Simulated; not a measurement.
# CsH: the effect of functional

CsH:

```
Cs H
1.0
     0.00000    3.12292    3.12292
     3.12292    0.00000    3.12292
     3.12292    3.12292    0.00000
Cs H
1 1
Direct
  0.00000 0.00000 0.00000
  0.50000 0.50000 0.50000
```

The cell isn't the ideal one: volume scaled by 0.94.

Alike in all runs:

* Program: an electronic-structure code
* Task: single point
* Potentials or basis: all-electron LAPW, scalar-relativistic
* Basis error allowed: 0.001 eV/atom
* k mesh: 7 × 7 × 7
* Occupations: fermi-dirac, width 0.05 eV
* Spin: no spin polarisation

```csv
functional,cutoff,gap on the mesh (eV),pressure (GPa)
LDA,102 eV (chosen from the basis error),2.17,-0.8
PBEsol,103 eV (chosen from the basis error),2.34,0.0
r2SCAN,104 eV (chosen from the basis error),?,?
```

Question: What does the run with functional r2SCAN give?

Answer: gap on the mesh 2.85 eV; pressure 0.7 GPa.

Caveats: spin-orbit coupling is left out, which moves the levels of the heavy elements; an odd mesh through Γ misses points on the zone boundary, where band edges often lie.

Runs at the PBE level aren't shown here.

Wall time of the runs with 2 atoms in the input: LDA single point, 2.1 s; PBEsol single point, 2.2 s; r2SCAN single point, 3.2 s. They ran on one thread of AMD EPYC 7R43 (Zen 3). Each time covers all that its run computed. The hosts were shared, so the times are rough. The program was a development build.
